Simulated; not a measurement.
**Te2Pt: relaxation and properties**

Aim: for Te2Pt, relax cell and atoms.

Program: an electronic-structure code. Level of theory: DFT PBE+D3(BJ), scalar-relativistic, plane waves, PAW. These are calculated values, not measurements.

**What was measured.**

“New three-dimensional dispersion in the type-II Dirac semimetals PtTe2 and PdTe2 revealed through Angle Resolved Photoemission Spectroscopy”, 2024, arxiv:2312.15371 quotes, for a bulk crystal of Te2Pt: lattice constant a 4.025 Å; lattice constant c 5.224 Å.

The results are compared with them further down.

## Step 1: The system as given

Symmetry: P-3m1, No. 164, trigonal system. The conventional cell has a = 4.026 Å, b = 4.026 Å, c = 5.221 Å, α = 90.00°, β = 90.00°, γ = 120.00°. Te (site symmetry 3m) is surrounded by 3 Pt at 2.68 Å. Pt (site symmetry -3m) has 6 Te at 2.68 Å as nearest neighbours.

As a file:

```
CELL_PARAMETERS angstrom
4.02590 0.00000 0.00000
-2.01295 3.48653 0.00000
0.00000 0.00000 5.22090
ATOMIC_POSITIONS crystal
Te 0.33333 0.66667 0.25400
Te 0.66667 0.33333 0.74600
Pt 0.00000 0.00000 0.00000
```

Source of the structure: the Crystallography Open Database.

## Step 2: Quick check of gap, pressure and forces

input.yaml reads:

```yaml
crystal:
  lattice:
    - [4.0259, 0.0, 0.0]
    - [-2.01295, 3.4865316731, 0.0]
    - [0.0, 0.0, 5.2209]
  atoms:
    - { symbol: Te, position: [0.3333333333, 0.6666666667, 0.254] }
    - { symbol: Te, position: [0.6666666667, 0.3333333333, 0.746] }
    - { symbol: Pt, position: [0.0, 0.0, 0.0] }
basis:
  ecutwfc: 420
kpoints:
  mp_grid: { grid: [6, 6, 4] }
hamiltonian:
  xc: pbe
  dispersion: d3bj
scf:
  occupations: { method: gaussian, width: 0.1 }
output:
  forces: true
  stress: true
  eigenvalues: true
```

Run with:

```sh
$ dft run input.yaml --threads 1 --pin off --max-ram 2560MiB --backend cpu --events-out ev --progress --plain --runs-dir out
```

What it wrote, shortened:

```text
[...]
SCF converged after 6 iterations
Free energy (F): -26485.699583 eV
[...]
E sigma→0 (E₀):  -26485.697814 eV
Entropy (-TS):   -0.003537 eV (-1.179 meV/atom)
Fermi energy:    13.885462 eV
[...]
--- Forces (eV/Å), atoms counted from 1 ---
  atom   1  Te     0.00000000    -0.00000000     0.64755330
  atom   2  Te    -0.00000000     0.00000000    -0.64755330
  atom   3  Pt    -0.00000000     0.00000000     0.00000000
[...]
--- Stress (GPa, compression-positive) ---
        2.696562      -0.000000      -0.000000
       -0.000000       2.696562       0.000000
       -0.000000       0.000000       1.642872
  P = ⅓ Tr σ = 2.3453 GPa (23.453 kbar)
--- Band table (eV; the first three rows and the last of 24) ---
[...]
```

It took 1.8 s on 1 thread of Intel Xeon Platinum 8488C (Sapphire Rapids), shared host; peak memory 0.49 GiB.

Read-out: pressure 2.3 GPa, largest force 0.65 eV/Å, gap on this mesh none (metal). With stress or forces this large, a rough relaxation on a coarse mesh goes ahead of the careful one.

## Step 3: A loose first relaxation

input.yaml, as its differences from that of step 2:

```diff
@@ -22 +22,6 @@
   eigenvalues: true
+relax:
+  adjacent_minimum: "off"
+  f_tol: 0.05
+  max_steps: 80
+  cell: { stress_tol: 0.5 }
```

Run with:

```sh
$ dft run input.yaml --threads 1 --pin off --max-ram 2560MiB --backend cpu --events-out ev --progress --plain --runs-dir out
```

What it wrote:

```text
Warning: RAYON_NUM_THREADS=1 ignored (pool sized by the plan → 1); use --threads N
Engine: dft, x86_64-unknown-linux-gnu
Pseudopotentials: kind: paw
Pseudopotential: Te, paw, valence charge 16, recommended cutoff 420 eV (normal), Te.paw
Pseudopotential: Pt, paw, valence charge 18, recommended cutoff 420 eV (normal), Pt.paw
Functional definition: PBE
  parameter kappa = 0.804
  parameter beta = 0.06672455060314922
  exchange = pbe_x(kappa = kappa, mu = beta*pi^2/3)
  correlation = pbe_c(beta = beta)
Crystal: 3 atoms, lattice volume = 73.283 Å³
Basis set: ecut = 420 eV, 1421 PW (Γ), exchange–correlation on 54×54×72 points (8 copies of the dense FFT grid, shifted against one another)
Bands: 30, of which v1, the nominal top of the filled ones, is band 25 counted from 1 (24 counted from 0)
Symmetry: 12 space group operations
Space group: P-3m1 (ITA 164), of the structure as read, at distance tolerance 4.2e-5 Å
k-points: 24 of 144
Non-local potential: Te, projectors of the file, l = 0: 2, l = 1: 2, l = 2: 2, l = 3: 2
Non-local potential: Pt, projectors of the file, l = 0: 3, l = 1: 2, l = 2: 2, l = 3: 1
PAW form: soft (Blöchl's): semilocal exchange-correlation on the pseudo side does not see the compensation charge
PAW one-centre angular grid: Te, 590 points (default); XC on 64 Gauss nodes
PAW one-centre angular grid: Pt, 590 points (default); XC on 64 Gauss nodes
Initial density: superposition of atomic densities (neutral atoms: chi_scale 0, normalization atom), corrected by the library's trained network
Initial wavefunctions: pseudopotential atomic-orbital guess
Functional: x = pbe(κ = 0.804, μ = 0.2195149727645171), c = pbe(β = 0.06672455060314922)
SCF iter   1: F=—  HF=-26485.699843 eV  |F-HF|=—  |Δ(HF+E_count)|=         —  Δρ=2.90e-3  dr2=5.87e-3  ethr=1.77e-3  ⟨swp⟩=6.3  Hψ=3108  notcnv=0
preconditioner: auto → LDOS  [insulator: Δε(μ)=0.118 eV  Ē_g=9.080 eV  σ=0.100 eV  W_gap=0.60  n_scr=22 (ndim 8)  ℏωp=20.3 eV  f_vac=0.014  D(μ)=0.69/eV (n_scr^D=2)  ε∞_Penn≈6.0  β→1.0]
SCF iter   2: F=—  HF=-26485.701681 eV  |F-HF|=—  |Δ(HF+E_count)|=   1.84e-3  Δρ=2.83e-3  dr2=8.23e-3  ethr=1.17e-5  ⟨swp⟩=2.0  Hψ=1523  notcnv=0  defer=1
SCF iter   3: F=—  HF=-26485.699624 eV  |F-HF|=—  |Δ(HF+E_count)|=   2.06e-3  Δρ=3.95e-4  dr2=1.24e-4  ethr=1.17e-5  ⟨swp⟩=2.0  Hψ=1279  notcnv=0  defer=1
SCF iter   4: F=—  HF=-26485.699596 eV  |F-HF|=—  |Δ(HF+E_count)|=   2.74e-5  Δρ=7.38e-5  dr2=6.57e-6  ethr=2.47e-7  ⟨swp⟩=2.0  Hψ=1274  notcnv=0  defer=1
SCF iter   5: F=—  HF=-26485.699583 eV  |F-HF|=—  |Δ(HF+E_count)|=   1.33e-5  Δρ=2.60e-5  dr2=9.85e-7  ethr=1.31e-8  ⟨swp⟩=2.0  Hψ=1209  notcnv=0  defer=1
SCF iter   6: F=-26485.699583 eV  HF=-26485.699583 eV  |F-HF|=5.70e-9  |Δ(HF+E_count)|=   1.74e-7  Δρ=4.74e-6  dr2=2.36e-8  ethr=2.00e-10  ⟨swp⟩=6.5  Hψ=3471  notcnv=0
SCF 1 converged in 6 iterations: F = -26485.699583 eV  dr2 = 2.36e-8
relax step   1: F+E_penalty+E_count = -26485.69958265 eV  Δ(F+E_penalty+E_count) = +0.000e0 eV  max|allowed force component| = 6.476e-1 eV/Å  Δτ_max = 0.0000 Å  P = +2.345 GPa  Ω = 73.283 Å³  (6 SCF iters, dr2 threshold 1.00e-7 eV, accepted)
Crystal: 3 atoms, lattice volume = 72.518 Å³
Basis set: ecut = 420 eV, 1409 PW (Γ), exchange–correlation on 54×54×72 points (8 copies of the dense FFT grid, shifted against one another)
Initial density: handed on by an earlier stage of this run
Initial wavefunctions: those handed on with the density
iter 1 solved again at ethr=1.42e-4 eV; its pass at ethr=3.10e-3 eV (dr2=7.11e-2 eV) is discarded
SCF iter   1: F=—  HF=-26485.570699 eV  |F-HF|=—  |Δ(HF+E_count)|=         —  Δρ=1.09e-2  dr2=7.38e-2  ethr=1.42e-4  ⟨swp⟩=1.2  Hψ=3797  notcnv=0
preconditioner: auto → Kerker (q_TF=auto, 2.564 Å⁻¹)  [metal: Δε(μ)=0.093 eV  Ē_g=8.757 eV  σ=0.100 eV  W_gap=0.47  n_scr=22 (ndim 8)  ℏωp=20.5 eV  f_vac=0.005  D(μ)=1.06/eV (n_scr^D=2)]
SCF iter   2: F=—  HF=-26485.562947 eV  |F-HF|=—  |Δ(HF+E_count)|=   7.75e-3  Δρ=5.30e-3  dr2=1.10e-2  ethr=1.42e-4  ⟨swp⟩=2.0  Hψ=836  notcnv=0
preconditioner: auto → Resta (q_TF=auto, 2.564 Å⁻¹)  ε∞=6.5  [insulator: Δε(μ)=0.115 eV  Ē_g=8.732 eV  σ=0.100 eV  W_gap=0.58  n_scr=22 (ndim 8)  ℏωp=20.5 eV  f_vac=0.005  D(μ)=1.04/eV (n_scr^D=2)  ε∞_Penn≈6.5]
SCF iter   3: F=—  HF=-26485.563472 eV  |F-HF|=—  |Δ(HF+E_count)|=   5.25e-4  Δρ=2.48e-3  dr2=3.10e-3  ethr=2.20e-5  ⟨swp⟩=1.0  Hψ=720  notcnv=0
SCF iter   4: F=—  HF=-26485.563653 eV  |F-HF|=—  |Δ(HF+E_count)|=   1.80e-4  Δρ=3.33e-4  dr2=1.05e-4  ethr=6.20e-6  ⟨swp⟩=2.2  Hψ=923  notcnv=0
SCF iter   5: F=—  HF=-26485.563693 eV  |F-HF|=—  |Δ(HF+E_count)|=   4.03e-5  Δρ=6.55e-5  dr2=3.78e-6  ethr=2.11e-7  ⟨swp⟩=2.1  Hψ=972  notcnv=0
SCF iter   6: F=—  HF=-26485.563696 eV  |F-HF|=—  |Δ(HF+E_count)|=   2.78e-6  Δρ=2.53e-5  dr2=5.44e-7  ethr=7.57e-9  ⟨swp⟩=2.0  Hψ=1226  notcnv=0
SCF iter   7: F=-26485.563696 eV  HF=-26485.563696 eV  |F-HF|=1.00e-8  |Δ(HF+E_count)|=   2.65e-7  Δρ=6.26e-6  dr2=3.37e-8  ethr=6.00e-10  ⟨swp⟩=6.9  Hψ=3093  notcnv=0
SCF 2 converged in 7 iterations: F = -26485.563696 eV  dr2 = 3.37e-8
relax step   2: F+E_penalty+E_count = -26485.56369592 eV  Δ(F+E_penalty+E_count) = +1.359e-1 eV  max|allowed force component| = 1.182e0 eV/Å  Δτ_max = 0.1948 Å  P = -3.319 GPa  Ω = 72.518 Å³  energy of the carried Pulay correction = +2.040e-4 eV  (7 SCF iters, dr2 threshold 3.00e-7 eV, rejected (line search))
Crystal: 3 atoms, lattice volume = 72.830 Å³
iter 1 solved again at ethr=6.64e-5 eV; its pass at ethr=3.10e-3 eV (dr2=3.32e-2 eV) is discarded
SCF iter   1: F=—  HF=-26485.738558 eV  |F-HF|=—  |Δ(HF+E_count)|=         —  Δρ=7.59e-3  dr2=3.58e-2  ethr=6.64e-5  ⟨swp⟩=1.2  Hψ=3431  notcnv=0
preconditioner: auto → Resta (q_TF=auto, 2.563 Å⁻¹)  ε∞=6.2  [insulator: Δε(μ)=0.115 eV  Ē_g=8.938 eV  σ=0.100 eV  W_gap=0.57  n_scr=22 (ndim 8)  ℏωp=20.4 eV  f_vac=0.010  D(μ)=0.81/eV (n_scr^D=2)  ε∞_Penn≈6.2]
SCF iter   2: F=—  HF=-26485.734656 eV  |F-HF|=—  |Δ(HF+E_count)|=   3.90e-3  Δρ=3.84e-3  dr2=8.16e-3  ethr=6.64e-5  ⟨swp⟩=1.0  Hψ=720  notcnv=0
preconditioner: auto → Kerker (q_TF=auto, 2.563 Å⁻¹)  [metal: Δε(μ)=0.091 eV  Ē_g=8.947 eV  σ=0.100 eV  W_gap=0.47  n_scr=22 (ndim 8)  ℏωp=20.4 eV  f_vac=0.010  D(μ)=0.89/eV (n_scr^D=2)]
SCF iter   3: F=—  HF=-26485.734276 eV  |F-HF|=—  |Δ(HF+E_count)|=   3.80e-4  Δρ=6.90e-4  dr2=3.06e-4  ethr=1.63e-5  ⟨swp⟩=2.0  Hψ=849  notcnv=0
SCF iter   4: F=—  HF=-26485.734302 eV  |F-HF|=—  |Δ(HF+E_count)|=   2.63e-5  Δρ=1.60e-4  dr2=1.92e-5  ethr=6.13e-7  ⟨swp⟩=2.0  Hψ=982  notcnv=0
SCF iter   5: F=—  HF=-26485.734325 eV  |F-HF|=—  |Δ(HF+E_count)|=   2.36e-5  Δρ=5.30e-5  dr2=3.28e-6  ethr=3.84e-8  ⟨swp⟩=2.0  Hψ=1285  notcnv=0
SCF iter   6: F=—  HF=-26485.734328 eV  |F-HF|=—  |Δ(HF+E_count)|=   2.48e-6  Δρ=2.26e-5  dr2=5.66e-7  ethr=6.57e-9  ⟨swp⟩=2.6  Hψ=1203  notcnv=0
SCF iter   7: F=—  HF=-26485.734328 eV  |F-HF|=—  |Δ(HF+E_count)|=   2.70e-7  Δρ=7.84e-6  dr2=8.38e-8  ethr=1.13e-9  ⟨swp⟩=2.0  Hψ=979  notcnv=0
SCF iter   8: F=—  HF=-26485.734328 eV  |F-HF|=—  |Δ(HF+E_count)|=   5.76e-9  Δρ=1.89e-6  dr2=6.21e-9  ethr=1.68e-10  ⟨swp⟩=2.0  Hψ=895  notcnv=0
SCF iter   9: F=-26485.734328 eV  HF=-26485.734328 eV  |F-HF|=5.46e-11  |Δ(HF+E_count)|=  4.66e-10  Δρ=6.91e-7  dr2=7.52e-10  ethr=6.00e-12  ⟨swp⟩=5.2  Hψ=2403  notcnv=0
SCF 3 converged in 9 iterations: F = -26485.734328 eV  dr2 = 7.52e-10
relax step   3: F+E_penalty+E_count = -26485.73432821 eV  Δ(F+E_penalty+E_count) = -3.475e-2 eV  max|allowed force component| = 1.730e-1 eV/Å  Δτ_max = 0.0724 Å  P = -0.376 GPa  Ω = 72.830 Å³  energy of the carried Pulay correction = +1.204e-4 eV  (9 SCF iters, accepted)
Crystal: 3 atoms, lattice volume = 72.976 Å³
iter 1 solved again at ethr=5.22e-7 eV; its pass at ethr=3.10e-3 eV (dr2=2.61e-4 eV) is discarded
SCF iter   1: F=—  HF=-26485.737170 eV  |F-HF|=—  |Δ(HF+E_count)|=         —  Δρ=8.38e-4  dr2=3.07e-4  ethr=5.22e-7  ⟨swp⟩=3.0  Hψ=3844  notcnv=0
preconditioner: auto → LDOS  [insulator: Δε(μ)=0.126 eV  Ē_g=8.968 eV  σ=0.100 eV  W_gap=0.61  n_scr=22 (ndim 8)  ℏωp=20.4 eV  f_vac=0.010  D(μ)=0.82/eV (n_scr^D=2)  ε∞_Penn≈6.2  β→1.0]
SCF iter   2: F=—  HF=-26485.737177 eV  |F-HF|=—  |Δ(HF+E_count)|=   6.79e-6  Δρ=3.75e-4  dr2=2.11e-4  ethr=5.22e-7  ⟨swp⟩=2.0  Hψ=1297  notcnv=0
preconditioner: auto → Resta (q_TF=auto, 2.562 Å⁻¹)  ε∞=6.2  [insulator: Δε(μ)=0.121 eV  Ē_g=8.971 eV  σ=0.100 eV  W_gap=0.59  n_scr=22 (ndim 8)  ℏωp=20.4 eV  f_vac=0.010  D(μ)=0.84/eV (n_scr^D=2)  ε∞_Penn≈6.2  β→0.5]
SCF iter   3: F=—  HF=-26485.737157 eV  |F-HF|=—  |Δ(HF+E_count)|=   2.01e-5  Δρ=1.37e-4  dr2=8.38e-6  ethr=4.22e-7  ⟨swp⟩=2.0  Hψ=882  notcnv=0
SCF iter   4: F=—  HF=-26485.737158 eV  |F-HF|=—  |Δ(HF+E_count)|=   5.90e-7  Δρ=3.38e-5  dr2=6.07e-7  ethr=1.68e-8  ⟨swp⟩=2.5  Hψ=1149  notcnv=0
iter 5 did not close the SCF: its close was put off for the readings that it lacked (scf_convergence_deferred on its scf_iter line)
SCF iter   5: F=-26485.737158 eV  HF=-26485.737158 eV  |F-HF|=5.03e-9  |Δ(HF+E_count)|=   1.67e-7  Δρ=4.51e-6  dr2=1.53e-8  ethr=1.21e-9  ⟨swp⟩=2.0  Hψ=929  notcnv=0
SCF iter   6: F=-26485.737158 eV  HF=-26485.737158 eV  |F-HF|=5.02e-10  |Δ(HF+E_count)|=   8.81e-9  Δρ=1.05e-6  dr2=7.88e-10  ethr=3.05e-11  ⟨swp⟩=2.7  Hψ=2678  notcnv=0
SCF 4 converged in 6 iterations: F = -26485.737158 eV  dr2 = 7.88e-10
relax step   4: F+E_penalty+E_count = -26485.73715779 eV  Δ(F+E_penalty+E_count) = -2.830e-3 eV  max|allowed force component| = 1.224e-2 eV/Å  Δτ_max = 0.0150 Å  P = -0.097 GPa  Ω = 72.976 Å³  energy of the carried Pulay correction = +8.161e-5 eV  (6 SCF iters, dr2 threshold 3.00e-7 eV, accepted)
Basis set: ecut = 420 eV, 1409 PW (Γ), exchange–correlation on 60×60×72 points (8 copies of the dense FFT grid, shifted against one another)
Initial wavefunctions: pseudopotential atomic-orbital guess (no wavefunctions were taken with the density)
iter 1 solved again at ethr=8.49e-8 eV; its pass at ethr=3.10e-3 eV (dr2=4.25e-5 eV) is discarded
SCF iter   1: F=—  HF=-26485.737020 eV  |F-HF|=—  |Δ(HF+E_count)|=         —  Δρ=7.44e-5  dr2=1.27e-7  ethr=8.49e-8  ⟨swp⟩=3.9  Hψ=4918  notcnv=0
preconditioner: auto → Resta (q_TF=auto, 2.562 Å⁻¹)  ε∞=6.2  [insulator: Δε(μ)=0.124 eV  Ē_g=8.969 eV  σ=0.100 eV  W_gap=0.60  n_scr=22 (ndim 8)  ℏωp=20.4 eV  f_vac=0.010  D(μ)=0.83/eV (n_scr^D=2)  ε∞_Penn≈6.2]
SCF iter   2: F=—  HF=-26485.737070 eV  |F-HF|=—  |Δ(HF+E_count)|=   4.93e-5  Δρ=3.76e-5  dr2=3.13e-8  ethr=2.55e-10  ⟨swp⟩=2.0  Hψ=1307  notcnv=0
iter 3 did not close the SCF: its close was put off for the readings that it lacked (scf_convergence_deferred on its scf_iter line)
SCF iter   3: F=-26485.737080 eV  HF=-26485.737080 eV  |F-HF|=9.21e-9  |Δ(HF+E_count)|=   1.06e-5  Δρ=1.35e-6  dr2=2.61e-10  ethr=6.26e-11  ⟨swp⟩=2.0  Hψ=1062  notcnv=0
iter 4 did not close the SCF: its close was put off for the readings that it lacked (scf_convergence_deferred on its scf_iter line)
SCF iter   4: F=-26485.737080 eV  HF=-26485.737080 eV  |F-HF|=3.27e-11  |Δ(HF+E_count)|=   9.31e-9  Δρ=2.10e-7  dr2=2.28e-11  ethr=1.00e-12  ⟨swp⟩=2.2  Hψ=1110  notcnv=0
iter 5 did not close the SCF: its close was put off for the readings that it lacked (scf_convergence_deferred on its scf_iter line)
SCF iter   5: F=-26485.737080 eV  HF=-26485.737080 eV  |F-HF|=3.64e-12  |Δ(HF+E_count)|=  2.55e-11  Δρ=5.47e-8  dr2=3.06e-12  ethr=1.00e-12  ⟨swp⟩=1.0  Hψ=720  notcnv=0
iter 6 did not close the SCF: its close was put off for the readings that it lacked (scf_convergence_deferred on its scf_iter line)
SCF iter   6: F=-26485.737080 eV  HF=-26485.737080 eV  |F-HF|=0.00e0  |Δ(HF+E_count)|=  7.28e-12  Δρ=1.54e-8  dr2=2.73e-13  ethr=1.00e-12  ⟨swp⟩=1.0  Hψ=720  notcnv=0
SCF iter   7: F=-26485.737080 eV  HF=-26485.737080 eV  |F-HF|=7.28e-12  |Δ(HF+E_count)|=    0.00e0  Δρ=3.58e-9  dr2=1.42e-14  ethr=1.00e-12  ⟨swp⟩=1.2  Hψ=1608  notcnv=0
SCF 5 converged in 7 iterations: F = -26485.737080 eV  dr2 = 1.42e-14
relax step   5: F+E_penalty+E_count = -26485.73708013 eV  Δ(F+E_penalty+E_count) = +7.766e-5 eV  max|allowed force component| = 1.230e-2 eV/Å  Δτ_max = 0.0000 Å  P = -0.096 GPa  Ω = 72.976 Å³  stress off target by 1.94e-1 GPa  SCF on the basis re-selected at this cell (its energy is not comparable with the rows above)  (7 SCF iters)
basis re-selected at this cell: Δ(F+E_penalty+E_count) = +7.766e-5 eV, ΔP = +0.000 GPa vs the last step (what re-selecting the basis moved, of the pressure what is left beyond the Pulay correction that the steps carried, after the strain that the cell walked since its last selection, with what the two solves' SCF thresholds leave and, on support functions, any second-order correction that the steps lacked; it is no measure of the basis error at this ecutwfc). The dense FFT grid was sized anew with the basis: this SCF ran on 30×30×36 points, the steps before it on 27×27×36, so part of this shift can come from that change (see relax.cell in the input reference). This SCF's stress stands 1.94e-1 GPa from its target on what of the cell is left free (relax.cell.stress_tol is 5.00e-1 GPa) and its largest allowed force component is 1.23e-2 eV/Å (relax.f_tol is 5.00e-2 eV/Å): within both
SCF converged after 7 iterations
Free energy (F): -26485.737080 eV
Harris-Foulkes:  -26485.737080 eV  (|F-HF|=7.28e-12)
Internal energy: -26485.732935 eV  (E = F + TS)
E sigma→0 (E₀):  -26485.735007 eV
Entropy (-TS):   -0.004145 eV (-1.382 meV/atom)
Fermi energy:    13.889355 eV
--- Per-component energies (eV) ---
  E_band       = -692.503203
  E_kinetic    = 1001.455980
  E_local      = -4392.814317  (includes V_loc(G=0)·N_el)
  E_nonlocal   = -421.412528
  E_hartree    = 2341.514764
  E_xc         = -511.914541
  E_vxc        = -513.273375  (∫ρ·V_xc dr)
  E_paw        = -18779.282725  (= ΣΔE_a)
  E_vpaw       = -1049.488321  (= ΣTr[D̂ρ^β])
  E_aug_tail   = -0.000168  (compensation charges beyond the density's cutoff)
  E_ewald      = -5721.594258
  E_disp       = -1.685141  (pairwise vdW)
  E_smearing   = -0.004145  (= −TS)
  E_closure    = 0.000000  (closes the sum)
  Σ components = -26485.737080   (vs F -26485.737080, Δ=0.00e0)
--- Forces (eV/Å), atoms counted from 1 ---
  atom   1  Te     0.00000000    -0.00000000    -0.01230071
  atom   2  Te     0.00000000     0.00000000     0.01230071
  atom   3  Pt     0.00000000     0.00000000     0.00000000
  max |Σ_I F_I| component: 1.16e-18 eV/Å
--- Stress (GPa, compression-positive) ---
       -0.047398      -0.000000       0.000000
       -0.000000      -0.047398      -0.000000
        0.000000      -0.000000      -0.194335
  P = ⅓ Tr σ = -0.0964 GPa (-0.964 kbar)
--- Band table (eV; the first three rows and the last of 24) ---
  k-point 0: bands = ["-85.2065", "-39.4646", "-39.4646", "-39.3854", "-23.7014", "-23.7014", "-23.6893", "-23.6833", "-23.6798", "-23.6798", "-23.6792", "-23.6792", "-23.6729", "-23.6729", "-0.1663", "3.3421", "7.1348", "8.2370", "8.2370", "10.1727", "10.1727", "11.2068", "13.4044", "13.4044", "14.7172", "14.7172", "15.4452", "16.5372", "18.0971", "19.8707"]
  k-point 1: bands = ["-85.2065", "-39.4647", "-39.4647", "-39.3854", "-23.6991", "-23.6991", "-23.6890", "-23.6840", "-23.6840", "-23.6834", "-23.6770", "-23.6770", "-23.6733", "-23.6733", "0.1431", "2.4415", "8.2564", "8.2916", "8.2916", "10.1508", "10.1508", "11.2889", "12.9283", "12.9283", "14.0367", "15.4191", "15.4191", "17.0771", "19.0452", "19.4853"]
  k-point 2: bands = ["-85.2065", "-39.4647", "-39.4647", "-39.3854", "-23.6956", "-23.6956", "-23.6888", "-23.6876", "-23.6876", "-23.6836", "-23.6771", "-23.6771", "-23.6731", "-23.6731", "0.8481", "1.3169", "8.3487", "8.3487", "9.4511", "10.1329", "10.1329", "11.5978", "12.4794", "12.5951", "12.5951", "16.1075", "16.1075", "18.0961", "18.9242", "18.9242"]
  k-point 23: bands = ["-85.2064", "-39.4668", "-39.4668", "-39.3851", "-23.6940", "-23.6937", "-23.6937", "-23.6825", "-23.6782", "-23.6782", "-23.6778", "-23.6778", "-23.6773", "-23.6773", "2.1801", "2.1801", "7.8134", "7.8134", "8.0785", "9.6206", "9.9100", "9.9100", "10.4409", "11.1997", "11.1997", "16.4759", "16.4759", "19.7370", "20.6899", "20.6899"]
--- Relaxed structure (4 steps of the walk, 3 accepted, 1 SCFs on fresh bases) ---
  F+E_penalty+E_count = -26485.73708013 eV   max|allowed force component| = 1.230e-2 eV/Å   (the final SCF, on the basis selected at the relaxed cell)
  cell:  # Å, volume = 72.9759 Å³
    - [4.045878142751118, 3.4586205435697876e-33, -2.692467996540888e-18]
    - [-2.022939071375559, 3.503833252238671, 1.3462339982704436e-18]
    - [-3.491667990544178e-18, 3.203740068043801e-34, 5.1478165603440065]
  atoms:
    - { symbol: Te, position: [0.33333333333333337, 0.6666666666666667, 0.26500803051500565] }
    - { symbol: Te, position: [0.6666666666666667, 0.33333333333333337, 0.7349919694849947] }
    - { symbol: Pt, position: [-7.590141110323661e-35, 1.5631908048904195e-35, 0.0] }
```

It took 10 s on 1 thread of Intel Xeon Platinum 8488C (Sapphire Rapids), shared host; peak memory 0.52 GiB.

Relaxation path:

```csv
step,energy from step 1 (eV/cell),largest force component (eV/Å),pressure (GPa),volume (Å³)
1,0.0000,0.6476,2.35,73.28
2,0.1359,1.1816,-3.32,72.52
3,-0.0347,0.1730,-0.38,72.83
4,-0.0376,0.0122,-0.10,72.98
5,-0.0375,0.0123,-0.10,72.98
```

Step 1 is the start. Step 5 repeats the geometry before it on a plane-wave basis chosen anew for that cell, so its energy need not be comparable with the rows above. Step 2 was tried and not accepted.

|  | before | after | change |
| --- | --- | --- | --- |
| a (Å) | 4.026 | 4.046 | +0.5 % |
| b (Å) | 4.026 | 4.046 | +0.5 % |
| c (Å) | 5.221 | 5.148 | -1.4 % |
| volume (Å³/atom) | 24.43 | 24.33 | -0.4 % |
| shortest distance (Å) | 2.676 | 2.705 | +1.1 % |
| space group (0.01 Å) | P-3m1 | P-3m1 | same |

The run keeps the 12 symmetry operations of the start, so it could not have lowered the symmetry.

[end of part 1 of 2]
